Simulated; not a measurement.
## HfBrN: the relaxed cell by functional

Start: a database entry of this compound, its volume slightly rescaled.

```
Br N Hf
1.0
     4.09533    0.00000    0.00000
     0.00000    3.54258    0.00000
     0.00000    0.00000    8.59954
Br N Hf
2 2 2
Direct
  0.25000 0.25000 0.33930
  0.75000 0.75000 0.66070
  0.25000 0.25000 0.95900
  0.75000 0.75000 0.04100
  0.25000 0.75000 0.10000
  0.75000 0.25000 0.90000
```

Atoms and cell were relaxed at zero pressure with plane-wave PAW DFT (one set of PAW datasets, made under PBE, for all functionals; 420 eV, r2SCAN 500 eV; 6×8×4 Γ-centred mesh, fermi-dirac occupations of width 0.020 eV; no spin polarisation, no spin-orbit coupling, no dispersion correction), keeping the symmetry (Pmmn, No. 59).

Problem. What cells and energies do LDA, PBEsol, PBE, r2SCAN give?

Solution. The relaxed conventional cells:

```
functional  a (Å)  b (Å)  c (Å)  volume (Å³/atom)  formation energy (eV/atom)
       LDA  3.514  4.066  8.430             20.07                      -1.835
    PBEsol  3.541  4.104  8.944             21.66                      -1.720
       PBE  3.583  4.142  9.704             24.01                      -1.656
    r2SCAN  3.569  4.110  8.975             21.94                      -1.910
```

LDA gives the smallest volume and PBE the largest, 19.6 % more, the usual order, since LDA overbinds and PBE's gradient terms loosen the lattice. PBEsol lies 7.9 % and r2SCAN 9.3 % over LDA. The axis c stretches most from LDA to PBE (15.1 %), the mark of a weakly bound direction, where the missing dispersion matters. The formation energies span 0.25 eV an atom, lowest under r2SCAN.

Caveats: each relaxation keeps the start's symmetry, so a distorted cell may lie lower; computed cells are at 0 K with fixed nuclei; without dispersion the spacing of weakly bound layers is ill defined; formation energies are at zero smearing against the elements' usual phases under the same functional, gases as free molecules, uncorrected.

Time and hardware: 5 timed runs behind this (inputs of 6 atoms) took 45 s to 1.7 min of wall time each (median 54 s), on 2 threads of Intel Xeon 6975P-C (Granite Rapids). Launch command: `dft run input.yaml --threads 2 --pin off --max-ram 5632MiB --backend cpu --events-out ev --progress --plain --runs-dir out`. The hosts were shared, and the program was a development build.
